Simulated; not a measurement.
# EuAl2Si2 (P-3m1): other levels of theory at one geometry

An exercise on one series of results from a longer session: the logs are not shown, and one member is left open.

Method: DFT at several levels, plane waves, PAW.

1 further run of the same task is left out (set aside as unsound or not needed). Runs told in other sessions of the task aren't counted.

## The system as given

The structure is trigonal, space group P-3m1 (No. 164). Conventional cell: a = 4.200 Å, b = 4.200 Å, c = 7.221 Å, α = 90.00°, β = 90.00°, γ = 120.00°. Eu (site symmetry -3m) has 6 Si at 3.11 Å in its first shell of neighbours. Al (site symmetry 3m) has 4 Si at 2.53 to 2.60 Å in its first shell of neighbours. Si (site symmetry 3m) is surrounded by 4 Al at 2.53 to 2.60 Å and 3 Eu at 3.11 Å.

Structure file:

```cif
data_structure
_symmetry_space_group_name_H-M 'P 1'
_symmetry_Int_Tables_number 1
_cell_length_a 4.1996
_cell_length_b 4.1996
_cell_length_c 7.2213
_cell_angle_alpha 90.000
_cell_angle_beta 90.000
_cell_angle_gamma 120.000
_cell_volume 110.30
loop_
_atom_site_label
_atom_site_type_symbol
_atom_site_fract_x
_atom_site_fract_y
_atom_site_fract_z
_atom_site_occupancy
Eu1 Eu 0.00000 0.00000 0.00000 1
Al1 Al 0.33333 0.66667 0.63015 1
Al2 Al 0.66667 0.33333 0.36985 1
Si1 Si 0.33333 0.66667 0.27038 1
Si2 Si 0.66667 0.33333 0.72962 1
```

This cell comes from an earlier session at PBE+U (U_eff = 6 eV on Eu 4f): 22.059 Å³/atom at -0.01 GPa, on a 8×8×4 mesh, metallic, spin moments in the atoms' spheres Eu 6.88 μB.

Levels to run: PBE+U with U = 2 eV on Eu 4f; PBE+U with U = 3 eV on Eu 4f; PBE+U+SOC with U = 6 eV on Eu 4f, moments along [001]; HSE06; PBE+U+SOC with U = 6 eV on Eu 4f, moments along [111]. Hardware: 4 threads of Arm Neoverse V2, shared host.

Set-up of the first run:

File input.yaml:

```yaml
crystal:
  lattice:
    - [4.1995910445, 0.0, 0.0]
    - [-2.0997955223, 3.6369525301, 0.0]
    - [0.0, 0.0, 7.2213153963]
  atoms:
    - { symbol: Eu, position: [0.0, 0.0, 0.0], spin: 7.57 }
    - { symbol: Al, position: [0.3333333333, 0.6666666667, 0.6301512074] }
    - { symbol: Al, position: [0.6666666667, 0.3333333333, 0.3698487926] }
    - { symbol: Si, position: [0.3333333333, 0.6666666667, 0.2703848984] }
    - { symbol: Si, position: [0.6666666667, 0.3333333333, 0.7296151016] }
basis:
  ecutwfc: 420
  ecutrho_ratio: 4
kpoints:
  mp_grid: { grid: [8, 8, 4] }
hamiltonian:
  xc: pbe
  hubbard: { sites: [{ species: Eu, l: f, u_eff: 2.0 }] }
scf:
  occupations: { method: gaussian, width: 0.05 }
  lower_state_search: "off"
output:
  forces: true
  stress: true
  eigenvalues: true
  populations: true
  hubbard: { sites: [{ species: Eu, l: f }] }
  dos: { projected: true, de: 0.02 }
magnetization:
  spin_polarized: true
checkpoint:
  read: start.run
  write: ck
  compress: false
  write_wavefunctions: false
  write_every: 100000
```

start.run holds the state of a PBE+U run on this cell.

Command:

```bash
$ dft run input.yaml --threads 4 --pin off --max-ram 7168MiB --backend cpu --events-out ev --progress --plain --runs-dir out
```

Steps of the session up to this table: PBE+U with U = 2 eV on Eu 4f; PBE+U with U = 3 eV on Eu 4f; Seeding on a coarse mesh: PBE+U+SOC with U = 6 eV on Eu 4f, moments along [001]; PBE+U+SOC with U = 6 eV on Eu 4f, moments along [001]; HSE06; Seeding on a coarse mesh: PBE+U+SOC with U = 6 eV on Eu 4f, moments along [111]; PBE+U+SOC with U = 6 eV on Eu 4f, moments along [111].

One of the session's tables, all rows but one given; the rest of the session is left out.

```
                                                level  pressure (GPa)  largest spin moment (μB)
                         PBE+U with U = 6 eV on Eu 4f             0.0                      6.88
                         PBE+U with U = 2 eV on Eu 4f            -0.8                      6.80
                         PBE+U with U = 3 eV on Eu 4f               ?                         ?
PBE+U+SOC with U = 6 eV on Eu 4f, moments along [001]            -0.1                      6.84
PBE+U+SOC with U = 6 eV on Eu 4f, moments along [111]            -0.1                      6.84
                                                HSE06            -0.6                      6.90
```

Estimate the missing values for PBE+U with U = 3 eV on Eu 4f.

The run gave: pressure (GPa): -0.6; largest spin moment (μB): 6.83.

The pressure runs from -0.8 GPa (PBE+U with U = 2 eV on Eu 4f) to 0.0 GPa (PBE+U with U = 6 eV on Eu 4f); a negative pressure means that level wants a smaller cell, a positive one a larger cell. The runs with HSE06 read the same PAW datasets as PBE, not ones made for them. Runs that start from the base's state can stay on it, so another U may have a lower state that wasn't reached. Total energies of different levels have different zeros and can't be compared.

Caveats from the session: Warnings in the runs' records: filled band counts differ across k points, stress scf threshold loose, stability check not made, stress exchange threshold loose.

Timing: 8 timed runs behind this (inputs of 5 atoms) took 4.8 s to 2.1 min of wall time each (median 27 s), on 4 threads of Arm Neoverse V2. Of these: PBE+U single point (2 runs), 4.8 to 5.4 s each; PBE+U single point with spin-orbit coupling (4 runs), 17 s to 1.8 min each; HSE06 single point, 2.1 min. Each time covers all that its run computed. The machines were shared, so the times are rough. The program was a development build.
